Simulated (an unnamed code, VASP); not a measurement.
**NaF in VASP and in the unnamed code**

```xyz
2
Lattice="0.0000 2.2859 2.2859 2.2859 0.0000 2.2859 2.2859 2.2859 0.0000" Properties=species:S:1:pos:R:3 pbc="T T T"
Na    0.0000    0.0000    0.0000
F     2.2859    2.2859    2.2859
```

The cell is a database's computed one.

Alike in both runs: task relaxation of cell and atoms; functional PBE; k mesh 8 × 8 × 8; occupations gaussian, width 0.02 eV; no spin polarisation.

|  | VASP | unnamed code |
| --- | --- | --- |
| version | VASP 6.6.1 | unnamed code |
| potentials or method | VASP PAW PBE potentials, release 64 (Na_pv, F) | scalar-relativistic, plane waves, PAW |
| plane-wave cutoff (eV) | 600 | 420 |
| valence electrons in the cell | 14 | 16 |

|  | VASP | unnamed code | unnamed code less VASP |
| --- | --- | --- | --- |
| gap on the k mesh at the Fermi level, each at its own relaxed structure (eV) | 6.09 | 6.09 | +0.003 |
| relaxed volume (Å³/atom) | 12.95 | 12.98 | +0.029 |
| relaxed cell length with the largest relative difference (Å) | 3.321 | 3.323 | +0.0024 |
| energy change over the relaxation (meV/atom) | -13 | -14 | -1.1 |

The two sets of potentials don't hold the same shells in valence.

As with any semilocal functional, this PBE gap is likely too small.

How long it took:

- unnamed code: 2.3 s of wall time on 4 threads of an Arm Neoverse V1, started by `dft run input.yaml --threads 4 --pin off --max-ram 6144MiB --backend cpu --events-out ev --progress --plain --runs-dir out`.

Each run was timed once on a host shared with other jobs, which can slow it. The unnamed code's time covers its whole relaxation, of 8 steps. The unnamed code was a development build. These times show the scale of the cost.
